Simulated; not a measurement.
Relaxed bulk BaTiO₃:

```
CELL_PARAMETERS angstrom
3.96987 0.00000 0.00000
0.00000 3.96987 0.00000
0.00000 0.00000 3.96987
ATOMIC_POSITIONS crystal
Ba 0.50000 0.50000 0.50000
Ti 0.00000 0.00000 0.00000
O 0.50000 0.00000 0.00000
O 0.00000 0.50000 0.00000
O 0.00000 0.00000 0.50000
```

Miller indices refer to the conventional cell of Pm-3m (No. 221), a = 3.970 Å, b = 3.970 Å, c = 3.970 Å, α = 90.00°, β = 90.00°, γ = 90.00°. The bulk's gap is 1.82 eV.

Level of theory: DFT PBEsol, scalar-relativistic, plane waves, PAW. Cutoff 420 eV, Gaussian smearing of 0.05 eV, no spin polarisation. A dipole correction acts along the normal.

The slab isn't stoichiometric, so its surface energy depends on the chemical potentials; it is given with the excess atoms taken from the element's standard state, a limit at which the compound may itself be unstable, so the figure can be too low. This cut of an insulator is polar or leaves open shells, so the slab is metallic here; real surfaces compensate by reconstruction or adsorbates.

A relaxed slab with low-index faces, about a nanometre thick, has these properties:

```json
{
 "Surface energy with the excess atoms taken from the elements": "2.05 J/m²",
 "Gap of the slab on the mesh": "none (metal or semimetal)",
 "Work function": "7.26 eV"
}
```

(1) Which low-index plane was cut, and which atoms end it?

Spin-orbit coupling is left out, which matters for the bands of heavy elements. Spin polarisation was left out, and a magnetic state may lie lower.

Results:

(1) The (110) plane, with O in the top plane and O in the bottom one as cut, before relaxation. The planes from bottom to top: O2, BaTiO, O2, BaTiO, O2, BaTiO, O2, BaTiO, O2.

Cost: 7 of the runs behind this took 4.8 s to 3 min of wall time each (median 8.6 s), on 1 to 4 threads of AMD EPYC 9R45 (Zen 5) or Arm Neoverse V1 (where recorded). Among them: PBEsol single point (2 runs, 5 to 22 atoms), 8.6 to 33 s each on 1 to 2 threads; PBEsol cell relaxation (5 atoms), 26 s on one thread; PBEsol relaxation (22 atoms), 3 min on 2 threads. This isn't a like-for-like benchmark. Some hosts were shared, so the times are rough. The program was a development build.
